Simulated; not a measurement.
# NaNbS₂: reading a single point

```
CELL_PARAMETERS angstrom
1.67959 2.90913 0.00000
-1.67959 2.90913 0.00000
0.00000 0.00000 14.49056
ATOMIC_POSITIONS crystal
S 0.33330 0.33340 0.14200
S 0.66660 0.66670 0.64200
S 0.33330 0.33340 0.35800
S 0.66670 0.66670 0.85800
Nb 0.00000 0.00000 0.25000
Nb 0.00000 0.00000 0.75000
Na 0.00000 0.00000 0.00000
Na 0.00000 0.00000 0.50000
```

Method: PBE, no spin polarisation; PAW, plane waves to 420 eV, 11×11×3 Γ-centred mesh, fermi-dirac occupations (width 0.1 eV), atoms fixed.

- Formation energy: -1.24 eV an atom against the elements' usual phases (free molecules for gases, crystals otherwise, with no correction for O₂ or N₂), so it is bound against them; other compounds may still compete. Relaxing would lower it.
- Forces: The largest is on S3 (and as large on other atoms): 0.18 eV/Å, components (0.00, 0.00, 0.18). It makes 129° with the line to a nearest neighbour, Nb5 at 2.49 Å.
- Contacts: S–Nb at 2.49 Å: least valence density 0.49 e/Å³ and ELF 0.29 there. S–Na at 2.83 Å: least valence density 0.09 e/Å³ and ELF 0.03 there, a closed-shell (ionic or weak) contact. Both are smooth PAW fields, read partly inside the augmentation spheres.
- Band edges: Within 0.7 eV of the edges, the states project mainly on Nb d (78 %) and S p (16 %) below the gap and on Nb d (51 %), Na s (19 %) and S p (15 %) above it.
- Electronic structure: The gap is 0.63 eV, indirect (the least direct gap found is 1.35 eV).

Origin: a database entry at a rescaled volume.

The run behind this (8 atoms in its input) needed 65 s on one thread (processor not recorded). The program was a development build.
